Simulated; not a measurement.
**YTlS2 (R-3m)**

Method: DFT PBE+D3(BJ), scalar-relativistic, plane waves, PAW.

Settings: cutoff 420 eV, Γ-centred mesh 9×9×9 on the computed 4-atom cell, Gaussian smearing of 0.02 eV; no spin polarisation.

The structure is relaxed at this level of theory with its symmetry kept. Whether it is the stable form of this composition wasn't checked.

```
CELL_PARAMETERS angstrom
1.98974 1.14878 7.43457
-1.98974 1.14878 7.43457
0.00000 -2.29755 7.43457
ATOMIC_POSITIONS crystal
Y 0.00000 0.00000 0.00000
Tl 0.50000 0.50000 0.50000
S 0.73343 0.73343 0.73343
S 0.26657 0.26657 0.26657
```

| Item | Value |
| --- | --- |
| Space group | R-3m (No. 166) |
| Volume per atom | 172.0 bohr³ |
| Kohn–Sham band gap | 1.48 eV, indirect from T to F |
| Löwdin character of the top 1 eV of the valence band | S 3p 74 %, Tl 6s 17 % |
| Löwdin character of the lowest 1 eV of the conduction band | Y 4d 49 %, Tl 6p 28 %, S 3p 11 %, unprojected 5 % |
| Electron masses at the edge by Cartesian direction of the standard setting (m_e; degenerate bands sorted by energy; no spin-orbit coupling) | x: 3.5; y: 1.9; z: 0.71 |
| Hole masses at the edge by Cartesian direction of the standard setting (m_e; degenerate bands sorted by energy; no spin-orbit coupling) | x: 0.57; y: 0.57; z: 0.18 |
| Electronic dielectric constant xx, yy, zz of the standard setting (independent particles) | 7.7, 7.7, 8.3 |
| Bader charges (e) | Y (1 in the cell) 1.93, Tl (1 in the cell) 0.59, S (2 in the cell) -1.26 |

Spin-orbit coupling is left out, which matters for the bands of heavy elements. An odd mesh misses points on the zone edge, so a gap read on it can be too wide.

Timing: 12 of the runs behind this (inputs of 4 atoms) took 9.7 s to 5.5 min of wall time each (median 37 s), on 1 to 4 threads of Intel Xeon Platinum 8488C (Sapphire Rapids), where recorded. Among them: PBE+D3(BJ) cell relaxation, 25 s on 4 threads; PBE+D3(BJ) fixed-volume relaxation (7 runs), 33 to 57 s each on one thread; PBE+D3(BJ) single point, 65 s on one thread. Each time covers all that its run computed. Some hosts were shared, so the times are rough. The program was a development build.
